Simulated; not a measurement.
CeSi3Ir: single point with PBE

The system is CeSi3Ir.

```
Ir Ce Si
1.0
    -2.11900    2.11900    4.91993
     2.11900   -2.11900    4.91993
     2.11900    2.11900   -4.91993
Ir Ce Si
1 1 3
Direct
  0.66162 0.66723 0.01629
  0.00930 0.99050 0.99610
  0.76902 0.26545 0.49986
  0.25548 0.75476 0.47821
  0.40890 0.41894 0.00620
```

The cell is a database's computed one.

The cell isn't the ideal one: atoms moved at random, drawn with an rms of 0.05 Å.

| Property | Result |
| --- | --- |
| Program | unnamed code |
| Task | single point |
| Functional | PBE |
| Potentials or basis | built-in PAW |
| Cutoff | 420 eV (not typed: the program's choice for these potentials) |
| k mesh | 9 × 9 × 9 |
| Occupations | fermi-dirac, width 0.05 eV |
| Spin | collinear spin, ferromagnetic start |
| Starting moments | [0.6, 1.0, 0.0, 0.0, 0.0] μB |

```json
{"Pressure": "-0.2 GPa", "Band gap on the k mesh": "none (metal or under the smearing width)", "Net moment": "0.47 μB per cell", "Absolute moment": "0.53 μB per cell", "Site moments": "Ir -0.01; Ce +0.44; Si -0.00 μB"}
```

Stress tensor (GPa, compression positive):
```
 0.40 -0.24  1.01
-0.24  0.77  1.33
 1.01  1.33 -1.72
```

Levels at points of the mesh, in eV from the Fermi level:
Spin up:
```csv
k point,band 18,band 19,band 20,band 21,band 22,band 23,band 24,band 25
"(0.00, 0.00, 0.00)",-1.78,-1.75,-0.37,-0.36,0.17,0.28,0.30,0.31
```
Spin down:
```
           k point  band 17  band 18  band 19  band 20  band 21  band 22  band 23  band 24
(0.00, 0.00, 0.00)    -2.86    -1.77    -1.74    -0.26    -0.25     0.49     0.50     0.61
```

Wall time 5.3 min on 2 threads of Intel(R) Xeon(R) Processor @ 2.70GHz, with other jobs on the host, peak memory 1.7 GiB.

Caveat: the magnetic or orbital state may not be the lowest; without U or exact exchange the f levels are misplaced, which can close gaps and shift moments and volumes. Spin-orbit coupling is left out, which matters for the levels of Ce, Ir.
